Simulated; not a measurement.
# K: what changed settings do

All trials start from this input:

```yaml
crystal:
  lattice:
    - [2.43796235, -4.04761045, 0.0]
    - [2.43796235, 4.04761045, 0.0]
    - [0.0, 0.0, 7.81179801]
  atoms:
    - { symbol: K, position: [0.82061302, 0.17938698, 0.25] }
    - { symbol: K, position: [0.17938698, 0.82061302, 0.75] }
basis:
  ecutwfc: 420
kpoints:
  mp_grid: { grid: [4, 4, 2] }
hamiltonian:
  xc: pbe
scf:
  occupations: { method: gaussian, width: 0.1 }
output:
  forces: true
  stress: true
  eigenvalues: true
```

Command:

```bash
dft run input.yaml --threads 1 --pin off --max-ram 1331MiB --backend cpu --events-out ev --progress --plain --runs-dir out
```

The run converges in 6 SCF iterations on 14 irreducible k-points: pressure -0.11 GPa, largest force 0.004 eV/Å, no gap.

These settings were drawn at random to show what each does; none of the numbers is a converged property of the crystal. Each trial's input is given as a difference from the reference's; energies are extrapolated to zero smearing where there is one, and pressure is positive in compression. Charged cells sit in a uniform background, and their pressures hang on that convention.

Problem. Trial 1 (origin moved):

```diff
 crystal:
   atoms:
-    - { symbol: K, position: [0.82061302, 0.17938698, 0.25] }
-    - { symbol: K, position: [0.17938698, 0.82061302, 0.75] }
+    - { symbol: K, position: [0.84961302, 1.00538698, 0.766] }
+    - { symbol: K, position: [0.20838698, 1.64661302, 1.266], spin: 0.1 }
 basis:
-  ecutwfc: 420
+  ecutwfc: "29 Ry"
 kpoints:
-  mp_grid: { grid: [4, 4, 2] }
+  mp_grid: { grid: [1, 2, 1] }
 hamiltonian:
-  xc: pbe
+  xc: lda
 scf:
-  occupations: { method: gaussian, width: 0.1 }
+  occupations: { method: fermi_dirac, width: "300 K" }
+  lower_state_search: "off"
+  max_iter: 80
+  convergence: { dr2_threshold: "1e-10 eV" }
 output:
-  forces: true
+  forces: false
+  populations: true
+magnetization:
+  spin_polarized: true
```

What happens?

Solution. The run converges in 15 SCF iterations on 2 irreducible k-points: pressure -0.75 GPa, cell moment 0.00 μB. It warns that the cutoff lies under the recommended one, 420 eV for these potentials; that the starting moments were lost; that the mesh lowers the symmetry.

Problem. Trial 2:

```diff
 crystal:
   lattice:
-    - [2.43796235, -4.04761045, 0.0]
-    - [2.43796235, 4.04761045, 0.0]
-    - [0.0, 0.0, 7.81179801]
+    - [2.43796235, 4.04761045, 0.0]
+    - [2.43796235, -4.04761045, 0.0]
+    - [0.0, 0.0, 7.81179801]
   atoms:
-    - { symbol: K, position: [0.82061302, 0.17938698, 0.25] }
-    - { symbol: K, position: [0.17938698, 0.82061302, 0.75] }
+    - { symbol: K, position: [0.17938698, 0.82061302, 0.25] }
+    - { symbol: K, position: [0.82061302, 0.17938698, 0.75] }
 basis:
-  ecutwfc: 420
+  ecutwfc: "10 Ha"
+  ecutrho_ratio: 3
 hamiltonian:
-  xc: pbe
+  xc: pbesol
 scf:
-  occupations: { method: gaussian, width: 0.1 }
+  occupations: { method: tetrahedron_uncorrected }
+  algorithm: direct_min
+  max_iter: 59
 output:
+  dos: { method: smearing }
```

What happens?

Solution. The program refuses the input:

```text
Error: inconsistent input (scf.algorithm, scf.occupations.method): direct minimisation with tetrahedron occupations — the free energy that is minimised is that of smeared or fixed occupations, and a tetrahedron fill has neither; use a smearing scheme or fixed occupations, or the default algorithm without scf.convergence.dm_fallback
```

Next try, with these keys changed back:

```diff
 scf:
-  algorithm: direct_min
```

The run converges in 6 SCF iterations on 14 irreducible k-points: pressure -0.10 GPa, largest force 0.002 eV/Å, no gap. It warns that the printed bands weren't solved further after the SCF; that the cutoff lies under the recommended one, 420 eV for these potentials.

Problem. Trial 3:

```diff
 hamiltonian:
-  xc: pbe
+  xc: pbesol
 scf:
+  convergence: { dr2_threshold: "1e-9 eV" }
```

What happens?

Solution. The run converges in 8 SCF iterations on 14 irreducible k-points: pressure -0.23 GPa, largest force 0.004 eV/Å, no gap. It warns that the SCF threshold is loose for the stress.

Problem. Trial 4 (one atom moved):

```diff
 crystal:
   atoms:
-    - { symbol: K, position: [0.17938698, 0.82061302, 0.75] }
+    - { symbol: K, position: [0.2204048407, 0.8616308807, 0.75] }
 basis:
-  ecutwfc: 420
+  ecutwfc: 160
 scf:
-  occupations: { method: gaussian, width: 0.1 }
+  occupations: { method: gaussian, width: 0.068 }
```

What happens?

Solution. The run converges in 6 SCF iterations on 20 irreducible k-points: energy 3.64 eV per atom above the reference, pressure -0.04 GPa (unreliable at so low a cutoff), largest force 0.021 eV/Å (unreliable too), no gap. It warns that the cutoff lies under the recommended one, 420 eV for these potentials.

Problem. Trial 5:

```diff
 kpoints:
-  mp_grid: { grid: [4, 4, 2] }
+  mp_grid: { grid: [1, 2, 3], shift: [0.5, 0.5, 0] }
 scf:
-  occupations: { method: gaussian, width: 0.1 }
+  occupations: { method: tetrahedron }
+  mixing: { beta: 0.34 }
+  max_iter: 74
```

What happens?

Solution. The run converges in 6 SCF iterations on 2 irreducible k-points: energy 630 meV per atom above the reference, pressure 0.54 GPa, largest force 0.003 eV/Å, gap on the sampled k-points 0.74 eV (the reference is a metal, so it comes from the sampling or the changed settings). It warns that the printed bands weren't solved further after the SCF; that the mesh lowers the symmetry; that forces and stress under tetrahedra may miss the energy's slope.

Problem. Trial 6:

```diff
-basis:
-  ecutwfc: 420
+basis: {}
 scf:
+  max_iter: 20
 output:
+  dos: {}
```

How does this run end?

Solution. The run converges in 6 SCF iterations on 14 irreducible k-points: the reference's energy to 0.01 meV per atom, pressure -0.11 GPa, largest force 0.004 eV/Å, no gap.

Problem. Trial 7:

```diff
 hamiltonian:
+  pseudopotentials: { kind: ultrasoft }
 scf:
+  mixing: { preconditioner: ldos }
+  max_iter: 73
```

What does the program give?

Solution. The program refuses the input:

```text
Error: YAML parse error: error: line 15 column 29: unknown variant `ultrasoft`, expected one of nc, nc_fr, paw, paw_fr, all_electron
```

Next try, with these keys changed back:

```diff
 hamiltonian:
-  pseudopotentials: { kind: ultrasoft }
```

The run converges in 6 SCF iterations on 14 irreducible k-points: the reference's energy to 0.01 meV per atom, pressure -0.11 GPa, largest force 0.004 eV/Å, no gap.

Problem. Trial 8:

```diff
 kpoints:
-  mp_grid: { grid: [4, 4, 2] }
+  mp_grid: { grid: [1, 1, 1] }
+  band_path: { path: [[0, 0, 0], [0.5, 0, 0], [0.5, 0.5, 0.5]], npoints: 8 }
 scf:
-  occupations: { method: gaussian, width: 0.1 }
+  occupations: { method: cold, width: 0.055 }
+magnetization:
+  spin_polarized: true
+  initial_magnetization: 6.0
```

What happens?

Solution. The run converges in 13 SCF iterations on 1 irreducible k-point: energy 1.24 eV per atom below the reference, pressure -1.53 GPa, no gap, cell moment 0.00 μB. It warns that the starting moments were lost; that the state wasn't tested for a lower one.

Problem. Trial 9:

```diff
 crystal:
   atoms:
-    - { symbol: K, position: [0.82061302, 0.17938698, 0.25] }
+    - { symbol: K, position: [0.82061302, 0.17938698, 0.25], spin: -2.0 }
 kpoints:
-  mp_grid: { grid: [4, 4, 2] }
+  mp_grid: { grid: [1, 1, 1], shift: [0, 0, 0.5] }
 scf:
-  occupations: { method: gaussian, width: 0.1 }
+  occupations: { method: fermi_dirac, width: 0.67 }
+  lower_state_search: "off"
 output:
+  populations: true
+magnetization:
+  spin_polarized: true
```

What does the program give?

Solution. The run converges in 12 SCF iterations on 1 irreducible k-point: energy 1.01 eV per atom below the reference (the smearing is far too wide for the extrapolation to zero width), pressure -0.42 GPa, no gap, cell moment 0.00 μB. It warns that the starting moments were lost; that the state wasn't tested for a lower one.

Problem. Trial 10:

```diff
+total_charge: 0.25
```

How does this run end?

Solution. The run converges in 6 SCF iterations on 14 irreducible k-points: pressure 0.20 GPa (with the neutralising background of the charged cell), largest force 0.004 eV/Å, no gap.

Problem. Trial 11:

```diff
 crystal:
   lattice:
-    - [2.43796235, -4.04761045, 0.0]
-    - [2.43796235, 4.04761045, 0.0]
-    - [0.0, 0.0, 7.81179801]
+    - [2.43796235, 4.04761045, 0.0]
+    - [2.43796235, -4.04761045, 0.0]
+    - [0.0, 0.0, 7.81179801]
   atoms:
-    - { symbol: K, position: [0.82061302, 0.17938698, 0.25] }
-    - { symbol: K, position: [0.17938698, 0.82061302, 0.75] }
+    - { symbol: K, position: [0.17938698, 0.82061302, 0.25] }
+    - { symbol: K, position: [0.82061302, 0.17938698, 0.75] }
-basis:
-  ecutwfc: 420
+basis: {}
 hamiltonian:
+  dispersion: vdw-df
 scf:
+  max_iter: 93
 output:
+  polarization: {}
```

How does this run end?

Solution. The program refuses the input:

```text
Error: YAML parse error: error: line 14 column 15: hamiltonian.dispersion: `vdw-df` is not `none`, `rvv10`, `d3bj`, `d3bjatm`, `d4` or a map `{method: …, s8: …, a1: …, a2_bohr: …}` (numbers without units, a2 in bohr) or `{method: …, functional: …}`
```

Next try, with these keys changed back:

```diff
 hamiltonian:
-  dispersion: vdw-df
```

The program refuses the input:

```text
Error: output.polarization with scf.occupations: <smearing|tetrahedron|explicit> — the Berry phase is that of a manifold of filled bands, the same in number at every k-point — a smearing, tetrahedron or explicit fill defines no such manifold; use scf.occupations.method: fixed on an insulating deck
```

Next try, with these keys changed back:

```diff
 output:
-  polarization: {}
```

The run converges in 6 SCF iterations on 14 irreducible k-points: the reference's energy to 0.01 meV per atom, pressure -0.11 GPa, largest force 0.004 eV/Å, no gap.

Problem. Trial 12 (volume scaled):

```diff
 crystal:
   lattice:
-    - [2.43796235, -4.04761045, 0.0]
-    - [2.43796235, 4.04761045, 0.0]
-    - [0.0, 0.0, 7.81179801]
+    - [2.5393338906, -4.2159118626, 0.0]
+    - [2.5393338906, 4.2159118626, 0.0]
+    - [0.0, 0.0, 8.1366159874]
 basis:
-  ecutwfc: 420
+  ecutwfc: 440
 scf:
-  occupations: { method: gaussian, width: 0.1 }
+  occupations: { method: cold, width: "0.02 Ry" }
+  max_iter: 80
+  convergence: { dr2_threshold: "1e-11 eV" }
```

What happens?

Solution. The run converges in 10 SCF iterations on 14 irreducible k-points: energy 10.6 meV per atom above the reference, pressure -0.41 GPa, largest force 0.003 eV/Å, no gap.

Wall-clock times with 2 atoms in the input, where recorded: LDA single point, 2.8 s; PBEsol single point (2 runs), 2.3 to 3.5 s each; PBE single point (10 runs), 1.5 to 6.3 s each. They ran on one thread (processor not recorded). Each time covers all that its run computed. The program was a development build.
